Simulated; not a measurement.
Input of a run:

input.yaml

```yaml
crystal:
  lattice:
    - [3.5098476785, 0.0, 0.0]
    - [-1.7549238393, 3.039617253, 0.0]
    - [0.0, 0.0, 6.59959885]
  atoms:
    - { symbol: Ta, position: [0.0, 0.0, 0.0] }
    - { symbol: Se, position: [0.3333333333, 0.6666666667, 0.24660727] }
    - { symbol: Se, position: [0.6666666667, 0.3333333333, 0.75339273] }
kpoints:
  mp_grid: { grid: [9, 9, 4] }
scf:
  occupations: { method: fermi_dirac, width: 0.05 }
hamiltonian:
  xc: pbesol
  pseudopotentials: { kind: all_electron, lapw: { basis_error: 0.001 } }
output:
  forces: true
  stress: true
  eigenvalues: true
  populations: true
```

Potentials or basis: all-electron LAPW, scalar-relativistic.

The run is started by

```console
$ dft run input.yaml --threads 2 --pin off --max-ram 8192MiB --backend cpu --events-out ev --progress --plain --runs-dir out
```

(1) What does it give for the band gap on the k mesh?

(2) Estimate the Loewdin charges.

## Answers

(1) none (metal or under the smearing width).

(2) Ta +0.48; Se -0.16 e.

Run time: the PBEsol single point behind this (3 atoms in its input) needed 24 s (wall time) on 2 threads of AMD EPYC 7R43 (Zen 3), with a peak memory of 0.58 GiB. The host was shared, so the time is rough. The program was a development build.
